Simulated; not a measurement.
The system is BP.

```
P B
1.0
     0.00000    2.26900    2.26900
     2.26900    0.00000    2.26900
     2.26900    2.26900    0.00000
P B
1 1
Direct
  0.75000 0.75000 0.75000
  0.00000 0.00000 0.00000
```

Base run:

```yaml
Program: an electronic-structure code
Functional: PBEsol
Potentials_or_basis: all-electron LAPW, scalar-relativistic
Cutoff: 281 eV
Density_cutoff: 1124 eV
Basis_error_allowed: 0.001 eV/atom
k_mesh: 10 × 10 × 10
Occupations: fermi-dirac, width 0.05 eV
Spin: no spin polarisation
```

Its results: band gap on the k mesh 1.14 eV, indirect (least direct gap 3.37 eV); pressure -2.0 GPa.

**Question.** After a change of settings the same cell gave: band gap on the k mesh 1.27 eV, indirect (least direct gap 3.41 eV); pressure 3.9 GPa. Which change was it?
A. functional from PBEsol to PBE
B. functional from PBEsol to BLYP; dispersion from none to D3(BJ)
C. functional from PBEsol to RPBE
D. functional from PBEsol to r2SCAN

**Answer.** C.

RPBE binds less tightly than PBEsol, so the same cell stands under more pressure.

Not every run made on this cell is shown here.

Timing: 6 timed runs behind this (inputs of 2 atoms) took 5.6 to 9.6 s of wall time each (median 8.8 s), on one thread of Arm Neoverse V1 or Arm Neoverse V2. For example: PBE single point, 5.9 s; RPBE band structure, 9.6 s. Each time covers all that its run computed. The hosts were shared, so the times are rough. The program was a development build.
